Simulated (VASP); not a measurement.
# Al2O3 (R-3) in VASP: settings compared

The runs below take Al2O3 through electron localisation function, relaxation of cell and atoms, with PBE, rev-vdW-DF2, optPBE-vdW, optB88-vdW.

All numbers are computed with VASP 6.6.1; they aren't measurements. Logs are shortened: lines on timing, memory, paths and dates and some standing lists are left out, and cuts for length are marked.

### 1 The crystal as given

The structure is trigonal, space group R-3 (No. 148). The conventional cell has a = 4.798 Å, b = 4.798 Å, c = 13.388 Å, α = 90.00°, β = 90.00°, γ = 120.00°. Al (site symmetry 3) has 6 O at 1.83 to 2.00 Å as nearest neighbours. Around Al (site symmetry -3) lie 6 O at 1.92 Å. Al (site symmetry -3) is surrounded by 6 O at 1.91 Å. O (site symmetry 1) is surrounded by 4 Al at 1.83 to 2.00 Å.

Measurements of this composition are mostly on another form, of space group No. 167.

### 2 Electron localisation function, PBE

File INCAR:

```
SYSTEM = Al2O3
ALGO = Normal
EDIFF = 1E-6
ENCUT = 520
GGA = PE
ISIF = 2
ISMEAR = 0
LASPH = .TRUE.
LCHARG = .TRUE.
LELF = .TRUE.
LREAL = .FALSE.
LWAVE = .FALSE.
NELM = 100
PREC = Accurate
SIGMA = 0.02
```

File KPOINTS:

```
k-points
0
G
  5 5 5
  0 0 0
```

File POSCAR:

```
Al2O3
1.0
    2.3988000139      1.3849478338      4.4627087000
   -2.3988000139      1.3849478338      4.4627087000
    0.0000000000     -2.7698956675      4.4627087000
Al O
4 6
Direct
    0.6931981500      0.6931981500      0.6931981500
    0.3068018500      0.3068018500      0.3068018500
    0.5000000000      0.5000000000      0.5000000000
    0.0000000000      0.0000000000      0.0000000000
    0.1079725200      0.3960377100      0.7203614700
    0.2796385300      0.8920274800      0.6039622900
    0.6039622900      0.2796385300      0.8920274800
    0.3960377100      0.7203614700      0.1079725200
    0.7203614700      0.1079725200      0.3960377100
    0.8920274800      0.6039622900      0.2796385300
```

Potentials or basis: VASP PAW PBE potentials, release 64 (Al, O).

Command:

```bash
$ cat potpaw_PBE.64/Al/POTCAR potpaw_PBE.64/O/POTCAR > POTCAR
$ mpirun -np 1 vasp_std > vasp.out
```

OUTCAR:

```text
SYSTEM = Al2O3
   EDIFF = 1E-6
   ENCUT = 520
   GGA = PE
   ISIF = 2
   ISMEAR = 0
   LASPH = .TRUE.
   LREAL = .FALSE.
   NELM = 100
   PREC = Accurate

 ion  position               nearest neighbor table
   1  0.693  0.693  0.693-   5 1.83   8 1.83   9 1.83  10 2.00   6 2.00   7 2.00   3 2.59   4 2.79
                             4 2.79   4 2.79   2 2.86   2 2.86   2 2.86   3 3.35   3 3.35   3 3.35
   2  0.307  0.307  0.307-  10 1.83   7 1.83   6 1.83   5 2.00   9 2.00   8 2.00   3 2.59   4 2.79
                             4 2.79   4 2.79   1 2.86   1 2.86   1 2.86   3 3.35   3 3.35   3 3.35
   3  0.500  0.500  0.500-   7 1.92   8 1.92   6 1.92   9 1.92   5 1.92  10 1.92   1 2.59   2 2.59
                             2 3.35   1 3.35   2 3.35   2 3.35   1 3.35   1 3.35
   4  0.000  0.000  0.000-   7 1.91   8 1.91   6 1.91   9 1.91   5 1.91  10 1.91   1 2.79   1 2.79
                             2 2.79   2 2.79   1 2.79   2 2.79
   5  0.108  0.396  0.720-   1 1.83   4 1.91   3 1.92   2 2.00
   6  0.280  0.892  0.604-   2 1.83   4 1.91   3 1.92   1 2.00
   7  0.604  0.280  0.892-   2 1.83   4 1.91   3 1.92   1 2.00
   8  0.396  0.720  0.108-   1 1.83   4 1.91   3 1.92   2 2.00
   9  0.720  0.108  0.396-   1 1.83   4 1.91   3 1.92   2 2.00
  10  0.892  0.604  0.280-   2 1.83   4 1.91   3 1.92   1 2.00

  LATTYP: Found a trigonal (rhomboedric) cell.
 ALAT       =     5.2524366679
 COS(alpha) =     0.5828459811

  Lattice vectors:

 A1 = (   2.3988000139,   1.3849478338,   4.4627087000)
 A2 = (  -2.3988000139,   1.3849478338,   4.4627087000)
 A3 = (   0.0000000000,  -2.7698956675,   4.4627087000)

Analysis of symmetry for initial positions (statically):
=====================================================================
 Subroutine PRICEL returns:
 Original cell was already a primitive cell.

 Routine SETGRP: Setting up the symmetry group for a
 trigonal (rhombohedral) supercell.

 Subroutine GETGRP returns: Found  6 space group operations
 (whereof  6 operations were pure point group operations)
 out of a pool of 12 trial point group operations.

The static configuration has the point symmetry S_6 .

Analysis of symmetry for dynamics (positions and initial velocities):
=====================================================================
 Subroutine PRICEL returns:
 Original cell was already a primitive cell.

 Routine SETGRP: Setting up the symmetry group for a
 trigonal (rhombohedral) supercell.

 Subroutine GETGRP returns: Found  6 space group operations
 (whereof  6 operations were pure point group operations)
 out of a pool of 12 trial point group operations.

The dynamic configuration has the point symmetry S_6 .

 Subroutine INISYM returns: Found  6 space group operations
 (whereof  6 operations are pure point group operations),
 and found     1 'primitive' translations

----------------------------------------------------------------------------------------

                                     Primitive cell

  volume of cell :      88.9564

  direct lattice vectors                    reciprocal lattice vectors
     2.398800014  1.384947834  4.462708700     0.208437551  0.120341476  0.074693052
    -2.398800014  1.384947834  4.462708700    -0.208437551  0.120341476  0.074693052
     0.000000000 -2.769895668  4.462708700     0.000000000 -0.240682952  0.074693052

  length of vectors
     5.252436668  5.252436668  5.252436668     0.252006618  0.252006618  0.252006618

  position of ions in fractional coordinates (direct lattice)
     0.693198150  0.693198150  0.693198150
     0.306801850  0.306801850  0.306801850
     0.500000000  0.500000000  0.500000000
     0.000000000  0.000000000  0.000000000
     0.107972520  0.396037710  0.720361470
     0.279638530  0.892027480  0.603962290
     0.603962290  0.279638530  0.892027480
     0.396037710  0.720361470  0.107972520
     0.720361470  0.107972520  0.396037710
     0.892027480  0.603962290  0.279638530

  ion indices of the primitive-cell ions
   primitive index   ion index
                 1           1
                 2           2
                 3           3
                 4           4
                 5           5
                 6           6
                 7           7
                 8           8
                 9           9
                10          10

----------------------------------------------------------------------------------------

 KPOINTS: k-points

Automatic generation of k-mesh.
 Grid dimensions read from file:
 generate k-points for:    5    5    5

 Generating k-lattice:

  Cartesian coordinates                     Fractional coordinates (reciprocal lattice)
     0.041687510  0.024068295  0.014938610     0.200000000  0.000000000  0.000000000
    -0.041687510  0.024068295  0.014938610     0.000000000  0.200000000  0.000000000
     0.000000000 -0.048136590  0.014938610     0.000000000  0.000000000  0.200000000

  Length of vectors
     0.050401324  0.050401324  0.050401324

  Shift w.r.t. Gamma in fractional coordinates (k-lattice)
     0.000000000  0.000000000  0.000000000

 Subroutine IBZKPT returns following result:
 ===========================================

 Found     23 irreducible k-points:

 Following reciprocal coordinates:
            Coordinates               Weight
  0.000000  0.000000  0.000000      1.000000
  0.200000  0.000000  0.000000      6.000000
  0.400000  0.000000  0.000000      6.000000
  0.200000  0.200000  0.000000      6.000000
  0.400000  0.200000  0.000000      6.000000
 -0.400000 -0.000000 -0.200000      6.000000
[... 15 lines left out ...]
  0.400000  0.400000  0.400000      2.000000
 -0.400000  0.400000  0.400000      6.000000
   k-points           NKPTS =     23   k-points in BZ     NKDIM =     23   number of bands    NBANDS=     30
   number of dos      NEDOS =    301   number of ions     NIONS =     10
   total plane-waves  NPLWV =  64000
   dimension x,y,z NGX =    40 NGY =   40 NGZ =   40
   dimension x,y,z NGXF=    80 NGYF=   80 NGZF=   80
   ions per type =               4   6
   NGX,Y,Z   is equivalent  to a cutoff of  12.66, 12.66, 12.66 a.u.
   NGXF,Y,Z  is equivalent  to a cutoff of  25.32, 25.32, 25.32 a.u.
 SYSTEM =  Al2O3
   PREC   = accura    normal or accurate (medium, high low for compatibility)
   ISTART =      0    job   : 0-new  1-cont  2-samecut
   ICHARG =      2    charge: 1-file 2-atom 10-const
   ISPIN  =      1    spin polarized calculation?
   LNONCOLLINEAR =      F non collinear calculations
   LSORBIT =      F    spin-orbit coupling
   LASPH  =      T    aspherical Exc in radial PAW
   ENCUT  =  520.0 eV  38.22 Ry    6.18 a.u.   9.77  9.77  9.77*2*pi/ulx,y,z
   NELM   =    100;   NELMIN=  2; NELMDL= -5     # of ELM steps
   EDIFF  = 0.1E-05   stopping-criterion for ELM
   LREAL  =      F    real-space projection
   EDIFFG = 0.1E-04   stopping-criterion for IOM
   NSW    =      0    number of steps for IOM
   IBRION =     -1    ionic relax: 0-MD 1-quasi-New 2-CG
   NFREE  =      0    steps in history (QN), initial steepest desc. (CG)
   ISIF   =      2    stress and relaxation
   ISYM   =      2    0-nonsym 1-usesym 2-fastsym
   POTIM  = 0.5000    time-step for ionic-motion
   TEBEG  =    0.0;   TEEND  =   0.0 temperature during run
   PSTRESS=    0.0 pullay stress
   NELECT =      48.0000    total number of electrons
   NUPDOWN=      -1.0000    fix difference up-down
   EMIN   =  10.00;   EMAX   =-10.00  energy-range for DOS
   EFERMI =   0.00;   METHOD = LEGACY
   ISMEAR =     0;   SIGMA  =   0.02  broadening in eV -4-tet -1-fermi 0-gaus
   EFERMI_NEDOS =   21; number of points for ismear=-14 and -15
   IALGO  =     38    algorithm
   IMIX   =      4    mixing-type and parameters
     AMIX     =   0.40;   BMIX     =  1.00
     AMIX_MAG =   1.60;   BMIX_MAG =  1.00
  volume/ion in A,a.u.               =       8.90        60.03
  Fermi-wavevector in a.u.,A,eV,Ry     =   1.332793  2.518614 24.168548  1.776338
  Thomas-Fermi vector in A             =   2.461701
   LORBIT       =      0    0 simple, 1 ext, 2 COOP (PROOUT), +10 PAW based schemes
   GGA     = PE    functional components
   LHFCALC =     F    Hartree Fock is set to
   AEXX    =    0.0000 exact exchange contribution
   IVDW    =     0    specifies the selected vdW correction
   LEPSILON=     F    determine dielectric tensor
   LRPA    =     F    only Hartree local field effects (RPA)
 non-spin polarized calculation
 Gauss-broadening in eV      SIGMA  =   0.02
  energy-cutoff  :      520.00
  volume of cell :       88.96
 maximum number of plane-waves:      2416
   NGX = 19   NGY = 19   NGZ = 19

 number of electron      47.9999997 magnetization

 Free energy of the ion-electron system (eV)
  ---------------------------------------------------
  ext. energy  EPLUGINS =         0.00000000
  ---------------------------------------------------
  free energy    TOTEN  =       -74.07690732 eV

  energy without entropy =      -74.07690732  energy(sigma->0) =      -74.07690732

 E-fermi :   5.6177     XC(G=0): -11.3388

 val. band max:        5.4424169677   @ k =   0.2000   0.2000   0.2000
 cond. band min:      11.5119922255   @ k =   0.0000   0.0000   0.0000
 fundamental gap:      6.0695752578
 Fermi energy:         5.6177138770

 k-point     1 :       0.0000    0.0000    0.0000
  band No.  band energies     occupation
      1     -13.7855      2.00000
      2     -11.3921      2.00000
      3     -11.0501      2.00000
      4     -11.0501      2.00000
      5     -11.0364      2.00000
      6     -11.0364      2.00000
[... 22 lines left out ...]
     29      17.1605      0.00000
     30      17.2432      0.00000

 k-point     2 :       0.2000    0.0000    0.0000
  band No.  band energies     occupation
      1     -13.5894      2.00000
      2     -11.5393      2.00000
      3     -11.2731      2.00000
      4     -11.2495      2.00000
      5     -10.9480      2.00000
      6     -10.8905      2.00000
[... 685 lines left out ...]
 k-point    23 :      -0.4000    0.4000    0.4000
  band No.  band energies     occupation
      1     -13.2182      2.00000
      2     -11.9816      2.00000
      3     -11.4481      2.00000
      4     -11.3213      2.00000
      5     -10.9086      2.00000
      6     -10.8394      2.00000
[... 22 lines left out ...]
     29      16.9020      0.00000
     30      17.3981      0.00000

------------------------ aborting loop because EDIFF is reached ----------------------------------------

  FORCE on cell =-STRESS in cart. coord.  units (eV):
  Direction    XX          YY          ZZ          XY          YZ          ZX
  --------------------------------------------------------------------------------------
  -------------------------------------------------------------------------------------
  Total        4.4855476      4.4855476      4.2896567     -0.0000000      0.0000000      0.0000000
  in kB       80.7883626     80.7883626     77.2602070     -0.0000003      0.0000000      0.0000000
  external PRESSURE =      79.6123107 kB  Pullay stress =       0.0000000 kB

 VOLUME and BASIS-vectors are now :
 -----------------------------------------------------------------------------
  energy-cutoff  :      520.00
  volume of cell :       88.96
      direct lattice vectors                 reciprocal lattice vectors
     2.398800014  1.384947834  4.462708700     0.208437551  0.120341476  0.074693052
    -2.398800014  1.384947834  4.462708700    -0.208437551  0.120341476  0.074693052
     0.000000000 -2.769895668  4.462708700     0.000000000 -0.240682952  0.074693052

 POSITION                                       TOTAL-FORCE (eV/Angst)
 -----------------------------------------------------------------------------------
      0.00000      0.00000      9.28062        -0.000000      0.000000      0.066645
      0.00000      0.00000      4.10750        -0.000000     -0.000000     -0.066645
      0.00000      0.00000      6.69406        -0.000000      0.000000     -0.000000
      0.00000      0.00000      0.00000        -0.000000      0.000000     -0.000000
     -0.69101     -1.29730      5.46401         0.026156     -0.086441      0.228994
     -1.46900     -0.05022      7.92411        -0.061782     -0.065872     -0.228994
      0.77799     -1.24708      7.92411         0.087938     -0.020569     -0.228994
     -0.77799      1.24708      5.46401        -0.087938      0.020569      0.228994
      1.46900      0.05022      5.46401         0.061782      0.065872      0.228994
      0.69101      1.29730      7.92411        -0.026156      0.086441     -0.228994
 -----------------------------------------------------------------------------------
    total drift:                               -0.000000      0.000000     -0.000000

  FREE ENERGIE OF THE ION-ELECTRON SYSTEM (eV)
  ---------------------------------------------------
  free  energy   TOTEN  =       -74.0769073200 eV

  energy  without entropy=      -74.0769073200  energy(sigma->0) =      -74.07690732
```

Wall time 87 s (1 thread of Intel Xeon Platinum 8259CL at 2.50GHz (Skylake/Cascade Lake), shared host); peak memory 0.24 GiB.

What came out:

```yaml
Free_energy: -74.0769 eV
Pressure: 8.0 GPa
Largest_force: 0.246 eV/Å
Band_gap_on_the_k_mesh: 6.07 eV, indirect (least direct gap 6.09 eV)
```

Forces on the atoms (eV/Å):
```
Al   0.000  0.000  0.067
Al   0.000  0.000 -0.067
Al   0.000  0.000  0.000
Al   0.000  0.000  0.000
O    0.026 -0.086  0.229
O   -0.062 -0.066 -0.229
O    0.088 -0.021 -0.229
O   -0.088  0.021  0.229
O    0.062  0.066  0.229
O   -0.026  0.086 -0.229
```

Caveat: an odd mesh through Γ misses points on the zone boundary, where band edges often lie.

### 3 Relaxation of cell and atoms, rev-vdW-DF2

File INCAR:

```
SYSTEM = Al2O3
PREC = Accurate
ENCUT = 600
EDIFF = 1E-6
ISMEAR = -1
SIGMA = 0.05
LREAL = .False.
LASPH = .True.
NELM = 100
ALGO = Fast
ISIF = 3
LWAVE = .False.
LCHARG = .False.
GGA = MK
LUSE_VDW = .True.
AGGAC = 0.0
PARAM1 = 0.1234
PARAM2 = 0.711357
ZAB_VDW = -1.8867
IBRION = 2
NSW = 40
EDIFFG = -0.01
```

File KPOINTS:

```
regular mesh
0
Gamma
  7 7 7
  0 0 0
```

POSCAR is that of step 2.

Potentials or basis: VASP PAW PBE potentials, release 64 (Al, O).

Command:

```bash
$ cat potpaw_PBE.64/Al/POTCAR potpaw_PBE.64/O/POTCAR > POTCAR
$ mpirun -np 1 vasp_std > vasp.out
```

It took 21 min on 1 thread of Intel Xeon 6975P-C (Granite Rapids), shared host; peak memory 0.73 GiB.

The run converged. Its results:

| Item | Value |
| --- | --- |
| Free energy | -62.8758 eV |
| Relaxed volume | 9.07 Å³/atom |
| Relaxed cell | a = 5.282 Å, b = 5.282 Å, c = 5.282 Å, α = 54.46°, β = 54.46°, γ = 54.46° |
| Space group after relaxing (to 0.05 Å) | R-3 (No. 148) |
| Energy gained by relaxing | 3.1 meV/atom |
| Ionic steps | 8 |
| Pressure after relaxing | 0.0 GPa |
| Largest force after relaxing | 0.006 eV/Å |
| Band gap on the k mesh | 5.86 eV, indirect (least direct gap 5.87 eV) |

Forces on the atoms (eV/Å):
```
Al   0.000  0.000  0.002
Al   0.000  0.000 -0.002
Al   0.000  0.000  0.000
Al   0.000  0.000  0.000
O   -0.004 -0.004 -0.001
O   -0.006  0.001  0.001
O    0.002 -0.005  0.001
O   -0.002  0.005 -0.001
O    0.006 -0.001 -0.001
O    0.004  0.004  0.001
```

The path:
| step | energy change (eV) | largest force (eV/Å) | pressure (GPa) | volume (Å³) |
| --- | --- | --- | --- | --- |
| 1 | 0.0000 | 0.2063 | 4.93 | 88.96 |
| 2 | 0.0011 | 0.2780 | -4.62 | 92.52 |
| 3 | -0.0299 | 0.1145 | 0.03 | 90.70 |
| 4 | -0.0309 | 0.0484 | -0.10 | 90.77 |
| 5 | -0.0309 | 0.0353 | -0.09 | 90.79 |
| 6 | -0.0312 | 0.0141 | -0.02 | 90.75 |
| 7 | -0.0312 | 0.0149 | 0.03 | 90.72 |
| 8 | -0.0313 | 0.0059 | -0.04 | 90.73 |

Final structure:
```
Al O
1.0
     2.41667    1.39526    4.48440
    -2.41667    1.39526    4.48440
     0.00000   -2.79053    4.48440
Al O
4 6
Direct
  0.69426 0.69426 0.69426
  0.30574 0.30574 0.30574
  0.50000 0.50000 0.50000
  0.00000 0.00000 0.00000
  0.10835 0.39583 0.72101
  0.27899 0.89165 0.60417
  0.60417 0.27899 0.89165
  0.39583 0.72101 0.10835
  0.72101 0.10835 0.39583
  0.89165 0.60417 0.27899
```

Levels at points of the mesh, in eV from the valence-band top:
```
           k point  band 22  band 23  band 24  band 25  band 26  band 27
(0.00, 0.00, 0.00)    -0.03    -0.02    -0.02     5.86     8.86    10.66
```

Caveat: the PAW data sets were made with another functional, which shifts forces and pressure a little; an odd mesh through Γ misses points on the zone boundary, where band edges often lie.

### 4 Relaxation of cell and atoms, optPBE-vdW

File INCAR:

```
SYSTEM = Al2O3
  PREC = Accurate
  ENCUT = 600
  EDIFF = 1E-7
  ISMEAR = -1
  SIGMA = 0.05
  LREAL = .FALSE.
  LASPH = .TRUE.
  NELM = 80
  ALGO = Normal
  ISIF = 3
  LWAVE = .FALSE.
  LCHARG = .FALSE.
  GGA = OR
  LUSE_VDW = .TRUE.
  AGGAC = 0.0
  IBRION = 2
  NSW = 60
  EDIFFG = -0.02
```

File KPOINTS:

```
Automatic mesh
0
G
  7 7 7
  0 0 0
```

POSCAR is that of step 3.

Command:

```bash
$ cat potpaw_PBE.64/Al/POTCAR potpaw_PBE.64/O/POTCAR > POTCAR
$ mpirun -np 1 vasp_std > vasp.out
```

It took 19 min on 1 thread of Intel Xeon 6975P-C (Granite Rapids), shared host; peak memory 0.73 GiB.

The run converged. Its results:

```yaml
Free_energy: -58.9815 eV
Relaxed_volume: 9.21 Å³/atom
Relaxed_cell: a = 5.312 Å, b = 5.312 Å, c = 5.312 Å, α = 54.38°, β = 54.38°, γ = 54.38°
Space_group_after_relaxing_to_0.05_Å: R-3 (No. 148)
Energy_gained_by_relaxing: 8.1 meV/atom
Ionic_steps: 7
Pressure_after_relaxing: -0.1 GPa
Largest_force_after_relaxing: 0.013 eV/Å
Band_gap_on_the_k_mesh: 5.82 eV, indirect (least direct gap 5.84 eV)
```

Forces on the atoms (eV/Å):
```
Al   0.000  0.000  0.013
Al   0.000  0.000 -0.013
Al   0.000  0.000  0.000
Al   0.000  0.000  0.000
O    0.006 -0.001 -0.003
O    0.002 -0.006  0.003
O    0.004  0.005  0.003
O   -0.004 -0.005 -0.003
O   -0.002  0.006 -0.003
O   -0.006  0.001  0.003
```

Stress tensor (GPa, compression positive):
```
-0.06  0.00  0.00
 0.00 -0.06  0.00
 0.00  0.00 -0.19
```

The path:
```
step  energy change (eV)  largest force (eV/Å)  pressure (GPa)  volume (Å³)
   1              0.0000                0.2773            8.20        88.96
   2             -0.0009                0.4339           -7.00        94.95
   3             -0.0786                0.1305            0.10        91.89
   4             -0.0786                0.1308            0.25        91.83
   5             -0.0809                0.0377            0.11        92.01
   6             -0.0809                0.0348            0.10        92.01
   7             -0.0811                0.0130           -0.10        92.10
```

Final structure:
```yaml
crystal:
  lattice:
    - [2.42731, 1.40141, 4.51237]
    - [-2.42731, 1.40141, 4.51237]
    - [0.00000, -2.80282, 4.51237]
  atoms:
    - { symbol: Al, position: [0.69406, 0.69406, 0.69406] }
    - { symbol: Al, position: [0.30594, 0.30594, 0.30594] }
    - { symbol: Al, position: [0.50000, 0.50000, 0.50000] }
    - { symbol: Al, position: [0.00000, 0.00000, 0.00000] }
    - { symbol: O, position: [0.10764, 0.39640, 0.72090] }
    - { symbol: O, position: [0.27910, 0.89236, 0.60360] }
    - { symbol: O, position: [0.60360, 0.27910, 0.89236] }
    - { symbol: O, position: [0.39640, 0.72090, 0.10764] }
    - { symbol: O, position: [0.72090, 0.10764, 0.39640] }
    - { symbol: O, position: [0.89236, 0.60360, 0.27910] }
```

Levels at points of the mesh, in eV from the valence-band top:
```
           k point  band 20  band 21  band 22  band 23  band 24  band 25  band 26  band 27  band 28  band 29
(0.00, 0.00, 0.00)    -0.72    -0.72    -0.03    -0.01    -0.01     5.82     8.93    10.62    11.59    11.59
```

Caveat: the PAW data sets were made with another functional, which shifts forces and pressure a little; an odd mesh through Γ misses points on the zone boundary, where band edges often lie.

(Part 1 of 2 ends here.)
